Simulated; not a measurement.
Input and command of a calculation (plane waves; scalar-relativistic PAW potentials unless the input names others):

```yaml
crystal:
  lattice:
    - [2.8670626683, 0.0, 0.0]
    - [-1.4335313341, 2.482949105, 0.0]
    - [0.0, 0.0, 4.6907149281]
  atoms:
    - { symbol: Ag, position: [0.3333333333, 0.6666666667, 0.25], spin: 2.0 }
    - { symbol: Ag, position: [0.6666666667, 0.3333333333, 0.75] }
basis:
  ecutwfc: 420
kpoints:
  mp_grid: { grid: [24, 24, 14] }
hamiltonian:
  xc: pbesol
scf:
  occupations: { method: gaussian, width: 0.15 }
  max_iter: 75
output:
  forces: true
  eigenvalues: true
  stress: true
```

```bash
dft run input.yaml --threads 1 --pin off --max-ram 2560MiB --backend cpu --events-out ev --progress --plain --runs-dir out
```

Problem. What will the program do with this input?

Solution. The program refuses it, because of a moment without spin polarisation (crystal.atoms[0].spin: not typed → 2.0). Without that key it is accepted.

Abridged log:
```
Error: inconsistent input (magnetization.spin_polarized): false but per-atom `spin:`, `per_species`, `initial_magnetization`, `magnetic_field`, or `spin_locking` is set
```